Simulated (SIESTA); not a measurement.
**BaO under changes of volume**

One of the cells (20.797 Å³/atom); the others are scaled copies at fixed shape and fractional positions:

```xyz
2
Lattice="0.0000 2.7500 2.7500 2.7500 0.0000 2.7500 2.7500 2.7500 0.0000" Properties=species:S:1:pos:R:3 pbc="T T T"
Ba    0.0000    0.0000    0.0000
O     2.7500    2.7500    2.7500
```

| Item | Value |
| --- | --- |
| Program | SIESTA 5.4.2 |
| Functional | LDA |
| Potentials or basis | PseudoDojo 0.4 standard (LDA files) |
| Basis | DZP (energy shift 0.003 Ry; two zetas on semicore shells; d shell added on Ba) |
| Grid cutoff | 800 Ry |
| Energy shift | 0.003 Ry |
| k mesh | 8 × 8 × 8 |
| Occupations | fermi-dirac, width 0.05 eV |
| Spin | no spin polarisation |

```tsv
volume (Å³/atom)	energy over the lowest point (meV/atom)	pressure (GPa)	gap on the mesh (eV)
19.549	9.28	4.0	1.49
19.965	1.93	1.8	1.58
20.381	0.00	-0.2	1.67
20.797	3.01	-2.0	1.74
21.213	10.32	-3.6	1.82
21.629	?	?	?
22.045	36.19	-6.2	1.94
```

What does the run at 21.629 Å³/atom give?

Energy over the lowest point 21.55 meV/atom; pressure -5.0 GPa; gap on the mesh 1.88 eV.

Worked out: A Birch-Murnaghan fit of order 3 (a polynomial in V^(-2/3)) to the other rows has its minimum at 20.33 Å³/atom with B0 = V·E''(V) = 93 GPa and B' = 4.6. It gives 21.53 meV/atom at 21.629 Å³/atom, against the run's 21.55, and -dE/dV = -5.0 GPa, against -5.0. A parabola through the other rows of the gap, of slope 3.23 eV per unit of ln V (its deformation potential) there, gives 1.88 eV, against the run's 1.88.

Energies are extrapolated to zero smearing.

Caveats: this set's barium file shifts pressures by up to 1 GPa against other sets; spin-orbit coupling is left out, which moves the levels of the heavy elements; the basis of atomic orbitals isn't converged, which shifts pressures, moduli and gaps.

A mesh can miss the band edges.

Cost: 7 timed runs behind this (LDA single point; inputs of 2 atoms) needed 29 to 38 s of wall time each (median 36 s), on one thread of Intel Xeon 6975P-C (Granite Rapids). Launch command of the longest: `siesta < BaO.fdf > BaO.out 2>&1`. The hosts were shared with other jobs.
